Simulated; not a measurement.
A run of the program:

File input.yaml:

```yaml
crystal:
  lattice:
    - [-1.6600964644, 1.6600964644, 4.0931896642]
    - [1.6600964644, -1.6600964644, 4.0931896642]
    - [1.6600964644, 1.6600964644, -4.0931896642]
  atoms:
    - { symbol: Mo, position: [0.0, 0.0, 0.0] }
    - { symbol: Ge, position: [0.33832571, 0.33832571, 0.0] }
    - { symbol: Ge, position: [0.66167429, 0.66167429, 0.0] }
hamiltonian:
  xc: lda
  pseudopotentials: { kind: paw }
  hubbard: { sites: [{ species: Mo, l: d, u_eff: 8.0 }] }
kpoints:
  mp_grid: { grid: [11, 11, 11] }
  band_path:
    path:
      - [[0.0, 0.0, 0.0], [-0.5, 0.5, 0.0], [-0.5, 0.5, -0.082245646], [-0.291122823, 0.291122823, -0.291122823], [0.0, 0.0, 0.0], [0.5, 0.5, -0.5], [0.291122823, 0.708877177, -0.708877177], [0.0, 0.5, -0.5], [-0.25, 0.75, -0.25], [0.082245646, 0.917754354, -0.5], [0.5, 0.5, -0.5]]
      - [[-0.5, 0.5, 0.0], [-0.25, 0.75, -0.25]]
    npoints: 14
scf:
  occupations: { method: fermi_dirac, width: 0.05 }
  n_extra_bands: 7
output:
  forces: true
  stress: true
  eigenvalues: true
  fatbands: false
  write_density: true
  write_potential: true
  elf: true
  volumetric_format: npy
```

Potentials or basis: built-in PAW.

Launch:

```console
$ dft run input.yaml --threads 2 --pin off --max-ram 5632MiB --backend cpu --events-out ev --progress --plain --runs-dir out
```

Hardware: 2 threads of Intel(R) Xeon(R) 6975P-C (Granite Rapids) (shared host).

Q: How long does it take, and how much memory?

A: Wall time 6.1 s on 2 threads of Intel(R) Xeon(R) 6975P-C (Granite Rapids), with other jobs on the host, peak memory 0.59 GiB. Counts: scf iterations 11, plane waves 897, k points 126, bands 28.
